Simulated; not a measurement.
The system is AlIr.

```
Ir Al
1.0
     2.99455    0.00000    0.00000
     0.00000    2.99455    0.00000
     0.00000    0.00000    2.99455
Ir Al
1 1
Direct
  0.50000 0.50000 0.50000
  0.00000 0.00000 0.00000
```

The cell comes from a database or a generator and needn't be the stable form of this composition.

```yaml
Program: an electronic-structure code
Task: single point
Functional: PBE
Potentials_or_basis: all-electron LAPW, scalar-relativistic
Cutoff: 247 eV (chosen from the basis error)
Basis_error_allowed: 0.001 eV/atom
k_mesh: 9 × 9 × 9
Occupations: fermi-dirac, width 0.05 eV
Spin: no spin polarisation
```

On this cell: pressure 4.9 GPa; largest force zero by symmetry; band gap on the k mesh none (metal or under the smearing width).

The same run follows on a disturbed copy (atoms moved at random, drawn with an rms of 0.05 Å):

```
Ir Al
1.0
     2.99455    0.00000    0.00000
     0.00000    2.99455    0.00000
     0.00000    0.00000    2.99455
Ir Al
1 1
Direct
  0.51315 0.50354 0.48606
  0.01366 0.99960 0.00045
```

**Question.** What changes?

**Answer.** The energy (extrapolated to zero smearing) moves by +3.7 meV/atom; pressure 5.0 GPa; largest force 0.333 eV/Å; band gap on the k mesh none (metal or under the smearing width).

Forces on the atoms (eV/Å):
```
Ir   0.012 -0.088  0.320
Al  -0.012  0.088 -0.320
```

Stress tensor (GPa, compression positive):
```
 5.08  0.00  0.01
 0.00  5.08 -0.10
 0.01 -0.10  4.98
```

Of two timed runs behind this (PBE single point; inputs of 2 atoms), the shorter needed 16 s of wall time and the longer 3.9 min, on one thread of Arm Neoverse N1. Launch command: `dft run input.yaml --threads 1 --pin off --max-ram 3072MiB --backend cpu --events-out ev --progress --plain --runs-dir out`. The hosts were shared, and the program was a development build.
